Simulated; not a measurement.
Runs of the program on TlBi2. The structure is hexagonal, space group P6/mmm (No. 191). The conventional cell has a = 5.709 Å, b = 5.709 Å, c = 3.394 Å, α = 90.00°, β = 90.00°, γ = 120.00°. Around Bi (site symmetry -6m2) lie 5 Bi at 3.30 to 3.39 Å and 6 Tl at 3.71 Å. Tl (site symmetry 6/mmm) has 2 Tl at 3.39 Å and 12 Bi at 3.71 Å as nearest neighbours. The cell is a database's computed one.

```csv
task,level,spin,cell,k mesh,points for each segment of the path,gap on the mesh (eV),pressure (GPa),relaxed volume (Å³/atom)
band structure,PBEsol,"SOC, no magnetisation",as given,5 × 5 × 6,14,none,-1.2,-
band structure,revPBE,off,as given,6 × 6 × 8,14,none,(a),-
relaxation of cell and atoms,revPBE,off,relaxed,6 × 6 × 8,-,none,0.0,33.48
relaxation of cell and atoms,RPBE,off,relaxed,6 × 6 × 8,-,none,0.0,33.86
band structure,RPBE,off,as given,6 × 6 × 8,14,none,(b),-
band structure,BLYP,off,as given,6 × 6 × 8,14,none,4.4,-
```

Alike in all rows: potentials or basis built-in PAW; cutoff (eV) 420; smearing fermi-dirac 0.05 eV.

Question: Estimate the missing entries.

Answer: (a) 1.9; (b) 2.3.

Caveats: the PAW data sets come from PBE, with cores solved anew for the run's functional, which leaves a small shift of forces and pressure; spin-orbit coupling is left out, which moves the levels of the heavy elements (some runs); the plane-wave basis is chosen anew once the cell has moved, so the energies of steps on either side of that aren't comparable (some runs).

A k mesh can miss the band edges, and rows without SOC leave out spin-orbit coupling on Bi, Tl.

A gap of «none» marks a metal or a gap under the smearing width.

Runs at the PBE level aren't shown here.

Wall times with 3 atoms in the input: RPBE band structure, 15 s; BLYP band structure, 15 s; revPBE band structure, 20 s; revPBE cell relaxation, 22 s; RPBE cell relaxation, 25 s; PBEsol band structure with spin-orbit coupling, 2.4 min. They ran on one thread of Intel Xeon at 2.3 GHz. The times give a sense of scale, and aren't a controlled comparison. The hosts were shared, so the times are rough. The program was a development build.
